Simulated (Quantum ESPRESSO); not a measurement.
# SnS (Fm-3m) in Quantum ESPRESSO: notebook, part 2 of 2

Quantum ESPRESSO 7.5.

## (3) Band structure, LDA, spin-orbit coupling, no magnetisation

The input, pw.in:

```
&CONTROL
  calculation = 'scf'
  prefix = 'pwscf'
  outdir = './tmp'
  pseudo_dir = './pseudo'
  tprnfor = .true.
  tstress = .true.
  disk_io = 'low'
/
&SYSTEM
  ibrav = 0
  A = 4.10121933
  nat = 2
  ntyp = 2
  ecutwfc = 72
  nbnd = 32
  input_dft = 'pz'
  occupations = 'smearing'
  smearing = 'mp'
  degauss = 0.00734986
  noncolin = .true.
  lspinorb = .true.
/
&ELECTRONS
  conv_thr = 4d-10
  electron_maxstep = 120
  mixing_beta = 0.5
/
ATOMIC_SPECIES
Sn   118.7100 Sn.upf
S     32.0600 S.upf
CELL_PARAMETERS alat
   0.0000000000    0.7071067813    0.7071067813
   0.7071067813    0.0000000000    0.7071067813
   0.7071067813    0.7071067813    0.0000000000
ATOMIC_POSITIONS alat
Sn     0.7071067813    0.7071067813    0.7071067813
S      0.0000000000    0.0000000000    0.0000000000
K_POINTS automatic
8 8 8 0 0 0
```

The input, pp_density.in:

```
&INPUTPP
  prefix = 'pwscf'
  outdir = './tmp'
  filplot = 'density.dat'
  plot_num = 0
/
&PLOT
  nfile = 1
  filepp(1) = 'density.dat'
  iflag = 3
  output_format = 6
  fileout = 'density.cube'
/
```

The input, pp_potential.in:

```
&INPUTPP
  prefix = 'pwscf'
  outdir = './tmp'
  filplot = 'potential.dat'
  plot_num = 11
/
&PLOT
  nfile = 1
  filepp(1) = 'potential.dat'
  iflag = 3
  output_format = 6
  fileout = 'potential.cube'
/
```

The input, bands.in:

```
&CONTROL
  calculation = 'bands'
  prefix = 'pwscf'
  outdir = './tmp'
  pseudo_dir = './pseudo'
  disk_io = 'low'
  verbosity = 'high'
/
&SYSTEM
  ibrav = 0
  A = 4.10121933
  nat = 2
  ntyp = 2
  ecutwfc = 72
  nbnd = 32
  input_dft = 'pz'
  occupations = 'smearing'
  smearing = 'mp'
  degauss = 0.00734986
  noncolin = .true.
  lspinorb = .true.
/
&ELECTRONS
  conv_thr = 1d-08
  electron_maxstep = 120
  mixing_beta = 0.5
  diago_full_acc = .true.
/
ATOMIC_SPECIES
Sn   118.7100 Sn.upf
S     32.0600 S.upf
CELL_PARAMETERS alat
   0.0000000000    0.7071067813    0.7071067813
   0.7071067813    0.0000000000    0.7071067813
   0.7071067813    0.7071067813    0.0000000000
ATOMIC_POSITIONS alat
Sn     0.7071067813    0.7071067813    0.7071067813
S      0.0000000000    0.0000000000    0.0000000000
K_POINTS crystal
60
 0.0000000000  0.0000000000  0.0000000000 1
 0.0625000000  0.0000000000  0.0625000000 1
 0.1250000000  0.0000000000  0.1250000000 1
 0.1875000000  0.0000000000  0.1875000000 1
 0.2500000000  0.0000000000  0.2500000000 1
 0.3125000000  0.0000000000  0.3125000000 1
 0.3750000000  0.0000000000  0.3750000000 1
 0.4375000000  0.0000000000  0.4375000000 1
 0.5000000000  0.0000000000  0.5000000000 1
 0.5000000000  0.0625000000  0.5625000000 1
 0.5000000000  0.1250000000  0.6250000000 1
 0.5000000000  0.1875000000  0.6875000000 1
 0.5000000000  0.2500000000  0.7500000000 1
 0.4375000000  0.3125000000  0.7500000000 1
 0.3750000000  0.3750000000  0.7500000000 1
 0.3375000000  0.3375000000  0.6750000000 1
 0.3000000000  0.3000000000  0.6000000000 1
 0.2625000000  0.2625000000  0.5250000000 1
 0.2250000000  0.2250000000  0.4500000000 1
 0.1875000000  0.1875000000  0.3750000000 1
 0.1500000000  0.1500000000  0.3000000000 1
 0.1125000000  0.1125000000  0.2250000000 1
 0.0750000000  0.0750000000  0.1500000000 1
 0.0375000000  0.0375000000  0.0750000000 1
 0.0000000000  0.0000000000  0.0000000000 1
 0.0625000000  0.0625000000  0.0625000000 1
 0.1250000000  0.1250000000  0.1250000000 1
 0.1875000000  0.1875000000  0.1875000000 1
 0.2500000000  0.2500000000  0.2500000000 1
 0.3125000000  0.3125000000  0.3125000000 1
 0.3750000000  0.3750000000  0.3750000000 1
 0.4375000000  0.4375000000  0.4375000000 1
 0.5000000000  0.5000000000  0.5000000000 1
 0.5250000000  0.4500000000  0.5250000000 1
 0.5500000000  0.4000000000  0.5500000000 1
 0.5750000000  0.3500000000  0.5750000000 1
 0.6000000000  0.3000000000  0.6000000000 1
 0.6250000000  0.2500000000  0.6250000000 1
 0.5833333333  0.2500000000  0.6666666667 1
 0.5416666667  0.2500000000  0.7083333333 1
 0.5000000000  0.2500000000  0.7500000000 1
 0.5000000000  0.2857142857  0.7142857143 1
 0.5000000000  0.3214285714  0.6785714286 1
 0.5000000000  0.3571428571  0.6428571429 1
 0.5000000000  0.3928571429  0.6071428571 1
 0.5000000000  0.4285714286  0.5714285714 1
 0.5000000000  0.4642857143  0.5357142857 1
 0.5000000000  0.5000000000  0.5000000000 1
 0.4821428571  0.4821428571  0.5357142857 1
 0.4642857143  0.4642857143  0.5714285714 1
 0.4464285714  0.4464285714  0.6071428571 1
 0.4285714286  0.4285714286  0.6428571429 1
 0.4107142857  0.4107142857  0.6785714286 1
 0.3928571429  0.3928571429  0.7142857143 1
 0.3750000000  0.3750000000  0.7500000000 1
 0.6250000000  0.2500000000  0.6250000000 1
 0.5937500000  0.1875000000  0.5937500000 1
 0.5625000000  0.1250000000  0.5625000000 1
 0.5312500000  0.0625000000  0.5312500000 1
 0.5000000000  0.0000000000  0.5000000000 1
```

Potentials or basis: PseudoDojo 0.4 FR PBEsol standard.

The run is started by

```
$ OMP_NUM_THREADS=1 pw.x -in pw.in > pw.out
$ OMP_NUM_THREADS=1 pp.x -in pp_density.in > pp_density.out
$ OMP_NUM_THREADS=1 pp.x -in pp_potential.in > pp_potential.out
$ OMP_NUM_THREADS=1 pw.x -in bands.in > bands.out
```

pw.out:

```text
This program is part of the open-source Quantum ESPRESSO suite
     for quantum simulation of materials; please cite
         "P. Giannozzi et al., J. Phys.:Condens. Matter 21 395502 (2009);
         "P. Giannozzi et al., J. Phys.:Condens. Matter 29 465901 (2017);
         "P. Giannozzi et al., J. Chem. Phys. 152 154105 (2020);
     in publications or presentations arising from this work. More details at

     IMPORTANT: XC functional enforced from input :
     Exchange-correlation= PZ
                           (   1   1   0   0   0   0   0)
     Any further DFT definition will be discarded
     Please, verify this is what you really want

     Message from routine setup:
     using ibrav=0 with symmetry is DISCOURAGED, use correct ibrav instead

     G-vector sticks info
     --------------------
     sticks:   dense  smooth     PW     G-vecs:    dense   smooth      PW
     Sum        1189    1189    349                27317    27317    4285

     Using Slab Decomposition

     bravais-lattice index     =            0
     lattice parameter (alat)  =       7.7502  a.u.
     unit-cell volume          =     329.1703 (a.u.)^3
     number of atoms/cell      =            2
     number of atomic types    =            2
     number of electrons       =        20.00
     number of Kohn-Sham states=           32
     kinetic-energy cutoff     =      72.0000  Ry
     charge density cutoff     =     288.0000  Ry
[... 241 lines left out ...]
    12.0951  12.0951  15.3703  15.3703  15.7537  15.7537  17.7473  17.7473

          k = 0.0000-0.1768 0.1768 (  3383 PWs)   bands (ev):

   -13.5131 -13.5131 -13.5105 -13.5105 -12.4820 -12.4820 -12.4792 -12.4792
   -12.4751 -12.4751  -5.0934  -5.0934   2.2608   2.2608   5.4922   5.4922
     6.2785   6.2785   7.3722   7.3722  10.7616  10.7616  11.3108  11.3108
    12.5032  12.5032  14.9329  14.9329  14.9905  14.9905  16.2075  16.2075
[... 24 lines left out ...]
   -13.5124 -13.5124 -13.5066 -13.5066 -12.4876 -12.4876 -12.4744 -12.4744
   -12.4669 -12.4669  -4.0758  -4.0758   0.7900   0.7900   3.9092   3.9092
     5.6270   5.6270   6.9736   6.9736  10.4559  10.4559  11.0378  11.0378
    12.7950  12.7950  15.8155  15.8155  17.5413  17.5413  17.5890  17.5890

          k = 0.0000-0.3536 0.3536 (  3398 PWs)   bands (ev):

   -13.5125 -13.5125 -13.5071 -13.5071 -12.4855 -12.4855 -12.4748 -12.4748
   -12.4694 -12.4694  -4.3446  -4.3446   0.9687   0.9687   4.2406   4.2406
     6.1192   6.1192   7.8997   7.8997   9.6373   9.6373  10.4312  10.4312
    12.5303  12.5303  16.3347  16.3347  16.6339  16.6339  18.0616  18.0616
[... 80 lines left out ...]
   -13.5117 -13.5117 -13.5078 -13.5078 -12.4906 -12.4906 -12.4747 -12.4747
   -12.4646 -12.4646  -3.8933  -3.8933   1.4910   1.4910   3.4427   3.4427
     3.5239   3.5239   7.5093   7.5093  10.1889  10.1889  12.9228  12.9228
    12.9960  12.9960  16.0186  16.0186  16.2589  16.2589  19.9951  19.9951

     the Fermi energy is     8.7530 ev

!    total energy              =    -179.13224732 Ry
     estimated scf accuracy    <          1.7E-10 Ry
     smearing contrib. (-TS)   =       0.00000002 Ry
     internal energy E=F+TS    =    -179.13224734 Ry

     The total energy is F=E-TS. E is the sum of the following terms:
     one-electron contribution =     -55.13044266 Ry
     hartree contribution      =      39.37641127 Ry
     xc contribution           =     -49.62672740 Ry
     ewald contribution        =    -113.75148856 Ry

     convergence has been achieved in   8 iterations

     Forces acting on atoms (cartesian axes, Ry/au):

     atom    1 type  1   force =    -0.00000000    0.00000000    0.00000000
     atom    2 type  2   force =     0.00000000   -0.00000000   -0.00000000

     Total force =     0.000000     Total SCF correction =     0.000000

     Computing stress (Cartesian axis) and pressure

          total   stress  (Ry/bohr**3)                   (kbar)     P=      -30.58
  -0.00020790  -0.00000000  -0.00000000          -30.58       -0.00       -0.00
  -0.00000000  -0.00020790   0.00000000           -0.00      -30.58        0.00
  -0.00000000   0.00000000  -0.00020790           -0.00        0.00      -30.58

=------------------------------------------------------------------------------=
   JOB DONE.
=------------------------------------------------------------------------------=
```

pp_density.out:

```text
This program is part of the open-source Quantum ESPRESSO suite
     for quantum simulation of materials; please cite
         "P. Giannozzi et al., J. Phys.:Condens. Matter 21 395502 (2009);
         "P. Giannozzi et al., J. Phys.:Condens. Matter 29 465901 (2017);
         "P. Giannozzi et al., J. Chem. Phys. 152 154105 (2020);
     in publications or presentations arising from this work. More details at

     IMPORTANT: XC functional enforced from input :
     Exchange-correlation= PZ
                           (   1   1   0   0   0   0   0)
     Any further DFT definition will be discarded
     Please, verify this is what you really want

     G-vector sticks info
     --------------------
     sticks:   dense  smooth     PW     G-vecs:    dense   smooth      PW
     Sum        1189    1189    349                27317    27317    4285

     Using Slab Decomposition

     Calling punch_plot, plot_num =   0
     Writing data to file  density.dat
     Reading data from file  density.dat

     Writing data to be plotted to file density.cube
     Plot Type: 3D                     Output format: Gaussian cube

=------------------------------------------------------------------------------=
   JOB DONE.
=------------------------------------------------------------------------------=
```

pp_potential.out:

```text
This program is part of the open-source Quantum ESPRESSO suite
     for quantum simulation of materials; please cite
         "P. Giannozzi et al., J. Phys.:Condens. Matter 21 395502 (2009);
         "P. Giannozzi et al., J. Phys.:Condens. Matter 29 465901 (2017);
         "P. Giannozzi et al., J. Chem. Phys. 152 154105 (2020);
     in publications or presentations arising from this work. More details at

     IMPORTANT: XC functional enforced from input :
     Exchange-correlation= PZ
                           (   1   1   0   0   0   0   0)
     Any further DFT definition will be discarded
     Please, verify this is what you really want

     G-vector sticks info
     --------------------
     sticks:   dense  smooth     PW     G-vecs:    dense   smooth      PW
     Sum        1189    1189    349                27317    27317    4285

     Using Slab Decomposition

     Calling punch_plot, plot_num =  11
     Writing data to file  potential.dat
     Reading data from file  potential.dat

     Writing data to be plotted to file potential.cube
     Plot Type: 3D                     Output format: Gaussian cube

=------------------------------------------------------------------------------=
   JOB DONE.
=------------------------------------------------------------------------------=
```

What came out:

- Free energy: -2437.2184 eV
- Pressure: -3.1 GPa
- Band gap along the path: 0.19 eV, direct

Levels at the corners of the path, in eV from the valence-band top:
```csv
point,band 16,band 17,band 18,band 19,band 20,band 21,band 22,band 23,band 24,band 25
Γ,-2.66,-2.49,-2.49,-2.49,-2.49,4.16,4.16,4.97,4.97,4.97
X,-5.88,-4.03,-4.03,-3.90,-3.90,2.95,2.95,5.06,5.06,5.57
W,-5.11,-5.03,-5.03,-1.05,-1.05,1.63,1.63,4.37,4.37,4.44
K,-5.45,-3.49,-3.49,-2.62,-2.62,3.01,3.01,3.65,3.65,4.91
Γ,-2.66,-2.49,-2.49,-2.49,-2.49,4.16,4.16,4.97,4.97,4.97
L,-2.34,-2.29,-2.29,-0.13,-0.13,0.60,0.60,1.18,1.18,1.55
U,-5.45,-3.49,-3.49,-2.62,-2.62,3.01,3.01,3.65,3.65,4.91
W,-5.11,-5.03,-5.03,-1.05,-1.05,1.63,1.63,4.37,4.37,4.44
L,-2.34,-2.29,-2.29,-0.13,-0.13,0.60,0.60,1.18,1.18,1.55
K,-5.45,-3.49,-3.49,-2.62,-2.62,3.01,3.01,3.65,3.65,4.91
U,-5.45,-3.49,-3.49,-2.62,-2.62,3.01,3.01,3.65,3.65,4.91
X,-5.88,-4.03,-4.03,-3.90,-3.90,2.95,2.95,5.06,5.06,5.57
```

Caveat: the potentials were made for another functional, which shifts forces and pressure; some levels on the path didn't converge; this smearing can shift energies of a crystal with a gap.
